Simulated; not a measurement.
## What moves the field gradients of WO3?

Cell of run 1: a computed structure from the Materials Project (it need not be an observed phase), atoms as given.

```cif
data_WO3
_symmetry_space_group_name_H-M 'P4/ncc:1'
_symmetry_Int_Tables_number 130
_cell_length_a 5.2366
_cell_length_b 5.2366
_cell_length_c 7.8992
_cell_angle_alpha 90.000
_cell_angle_beta 90.000
_cell_angle_gamma 90.000
loop_
_atom_site_label
_atom_site_type_symbol
_atom_site_symmetry_multiplicity
_atom_site_Wyckoff_symbol
_atom_site_fract_x
_atom_site_fract_y
_atom_site_fract_z
W W 4 c 0.0000 0.5000 0.2167
O5 O 8 f 0.2970 0.2970 0.7500
O13 O 4 c 0.0000 0.5000 0.9942
```

One atom of each set is listed.

All runs are DFT with the program (plane waves and PAW, scalar-relativistic unless spin–orbit coupling is named, Γ-centred meshes, Fermi–Dirac smearing where given) in this cell.

Run 1: PBE, atoms as given; 420 eV, 4×4×3 k-points, smearing 0.02 eV.
Run 2: r2SCAN, atoms as given; 500 eV, 4×4×3 k-points, smearing 0.02 eV.
Run 3: PBE with spin–orbit coupling, atoms as given; 420 eV, 4×4×3 k-points, smearing 0.02 eV.

```
run    W V_zz (η)  O5 V_zz (η)  O13 V_zz (η)
  1  18.31 (0.00)  4.51 (0.46)   1.76 (0.00)
  2             ?            ?             ?
  3  17.94 (0.00)  4.59 (0.45)   1.83 (0.00)
```

V_zz in 10²¹ V/m².

Problem. Estimate the row of run 2.

Solution. W: 19.32 (0.00); O5: 4.81 (0.41); O13: 1.90 (0.00). It lies nearest to run 1, from whose tensors on these sites it differs by 1.01 at most (largest principal value of the difference, on W). Taken one at a time, the functional (r2SCAN with its higher cutoff) moves the tensors on these sites by up to 1.01 (largest principal value of the change, on W), spin–orbit coupling by 0.37 (W).

In run 2 the atoms aren't at the calculated equilibrium (largest force 0.50 eV/Å).

Time and hardware: 3 timed runs behind this (inputs of 16 atoms) took 19 s to 2.8 min of wall time each, on one thread of Arm Neoverse V1. Launch command: `dft run input.yaml --threads 1 --pin off --max-ram 2560MiB --backend cpu --events-out ev --progress --plain --runs-dir out`. The hosts were shared, so the times are rough. The program was a development build.
